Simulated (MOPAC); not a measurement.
## RbLaS₂: one setting at a time in MOPAC

Simulated with MOPAC 23.2.5. This is a test of settings. The cell began as a measured structure and was relaxed with r2SCAN in plane waves (unnamed code). All runs are without spin polarisation.

Space group R-3m (No. 166), trigonal; a = 4.316 Å, c = 22.980 Å in the conventional setting, 30.89 Å³ an atom. Rb is surrounded by 6 S at 3.39 Å; La is surrounded by 6 S at 2.92 Å; S is surrounded by 3 La at 2.92 Å and 3 Rb at 3.39 Å.

The base run uses PM7 on a cluster of 108 atoms.

```
PM7 1SCF GRADIENTS AUX(PRECISION=6) THREADS=1
crystal as a cluster of 3x3x1 conventional cells

Rb 0.000000 1 0.000000 1 0.000000 1
La 0.000000 1 0.000000 1 11.489768 1
S -0.000000 1 0.000000 1 5.355585 1
S 0.000000 1 0.000000 1 17.623950 1
Rb -2.157873 1 3.737546 1 -0.000000 1
La -2.157873 1 3.737546 1 11.489768 1
S -2.157873 1 3.737546 1 5.355585 1
S -2.157873 1 3.737546 1 17.623950 1
Rb -4.315746 1 7.475091 1 -0.000000 1
La -4.315746 1 7.475091 1 11.489768 1
S -4.315746 1 7.475091 1 5.355585 1
S -4.315746 1 7.475091 1 17.623950 1
Rb 4.315746 1 0.000000 1 0.000000 1
La 4.315746 1 0.000000 1 11.489768 1
S 4.315746 1 0.000000 1 5.355585 1
S 4.315746 1 0.000000 1 17.623950 1
Rb 2.157873 1 3.737546 1 -0.000000 1
La 2.157873 1 3.737546 1 11.489768 1
S 2.157873 1 3.737546 1 5.355585 1
S 2.157873 1 3.737546 1 17.623950 1
Rb 2.157873 1 1.245849 1 7.659845 1
La 2.157873 1 1.245849 1 19.149613 1
[... 72 lines left out ...]
S 8.631492 1 2.491697 1 20.675275 1
S 8.631492 1 2.491697 1 9.964105 1
Rb 6.473619 1 8.720940 1 7.659845 1
La 6.473619 1 8.720940 1 19.149613 1
S 6.473619 1 8.720940 1 13.015430 1
S 6.473619 1 8.720940 1 2.304260 1
Rb 6.473619 1 6.229243 1 15.319690 1
La 6.473619 1 6.229243 1 3.829923 1
S 6.473619 1 6.229243 1 20.675275 1
S 6.473619 1 6.229243 1 9.964105 1
Rb 4.315746 1 9.966788 1 15.319690 1
La 4.315746 1 9.966788 1 3.829923 1
S 4.315746 1 9.966788 1 20.675275 1
S 4.315746 1 9.966788 1 9.964105 1
Tv 12.947238 1 0.000000 1 0.000000 1
Tv -6.473619 1 11.212637 1 -0.000000 1
Tv 0.000000 1 0.000000 1 22.979535 1
```

Command: `mopac run.mop`. It took 2.3 min on 1 thread of Arm Neoverse V1 (shared host), peak memory 0.19 GiB.

It converged with a gap of 3.97 eV. MOPAC's gap is a Hartree-Fock orbital gap, usually far wider than a measured one, and its energy is the heat of formation.

Each further run moved one setting: method (Hamiltonian); CHARGE (charge of the cell); cluster (size of the cluster in conventional cells). Changes are from the base run, which isn't itself converged in every setting; energies of another Hamiltonian, functional, basis or charge aren't compared.

| setting | how it ended | gap change (eV) | energy change (meV/atom) | time (s) |
| --- | --- | --- | --- | --- |
| method = PM6-D3H4 | converged | 0.91 | – | 100 |
| method = MNDO | refused | – | – | 0.05 |
| method = PM6-ORG | refused | – | – | 0.05 |
| method = RM1 | refused | – | – | 0.05 |
| CHARGE = 2 (poor on purpose) | refused | – | – | 0.05 |
| cluster = 1x1x1 (poor on purpose) | refused | – | – | 0.05 |

With method = MNDO nothing was computed: the Hamiltonian has no parameters for an element here. With method = PM6-ORG nothing was computed: the Hamiltonian has no parameters for an element here. With method = RM1 nothing was computed: the Hamiltonian has no parameters for an element here. With CHARGE = 2 nothing was computed: the program refuses a charged unit cell. With cluster = 1x1x1 nothing was computed: the program stopped at its input check.

The end of the log, shortened, for method = MNDO:

```
  (Parameters are available if AM1 SPARKLE is used)
  (Parameters are available if PM3 SPARKLE is used)
  (Parameters are available if PM6 SPARKLE is used)
          SOME ELEMENTS HAVE BEEN SPECIFIED FOR WHICH
          NO PARAMETERS ARE AVAILABLE.  CALCULATION STOPPED.
          Parameters for some elements are missing
           Empirical Formula: Rb27 La27 S54  =   108 atoms
 *     Error and normal termination messages reported in this calculation     *
 * Parameters for some elements are missing                                   *
 * JOB ENDED NORMALLY                                                         *
 TOTAL JOB TIME:             0.01 SECONDS
 == MOPAC DONE ==
```

Spin-orbit coupling is left out.
